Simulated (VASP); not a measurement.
# TaS₂: electric field gradients, by functional

TaS₂, P-3m1 (no. 164), 3 atoms in the cell.

| Functional | Vzz of S (V/Å²) | Vzz of Ta (V/Å²) |
|---|---|---|
| PBE | -10.36 | -141.11 |
| HSE06 | -13.70 | -137.20 |
| PBE0 | -13.62 | -137.42 |
| B3LYP | -13.16 | -145.70 |

Limits: Spin-orbit coupling is left out, which can matter next to heavy atoms.

## Input of the first row

INCAR:
```
SYSTEM = TaS2
ALGO = Normal
EDIFF = 1E-7
ENCUT = 400
GGA = PE
ISMEAR = 0
KPAR = 2
LASPH = .True.
LCHARG = .False.
LEFG = .True.
LREAL = .False.
LWAVE = .False.
NELM = 120
PREC = Accurate
QUAD_EFG = 3170 -67.8
SIGMA = 0.02
```

KPOINTS:
```
k-points
0
Gamma
  5 5 3
```

POSCAR:
```
TaS2
1.0
    3.3500000000      0.0000000000      0.0000000000
   -1.6750000000      2.9011851027      0.0000000000
    0.0000000000      0.0000000000      5.8600000000
Ta S
1 2
Direct
    0.0000000000      0.0000000000      0.0000000000
    0.6666666667      0.3333333333      0.7500000000
    0.3333333333      0.6666666667      0.2500000000
```

Commands:
```
cat potpaw_PBE.64/Ta_pv/POTCAR potpaw_PBE.64/S/POTCAR > POTCAR
mpirun -np 2 vasp_std > vasp.out
```

VASP 6.6.1 took 4.8 s on 2 cores (Intel Xeon Platinum 8488C (Sapphire Rapids)), a shared host.
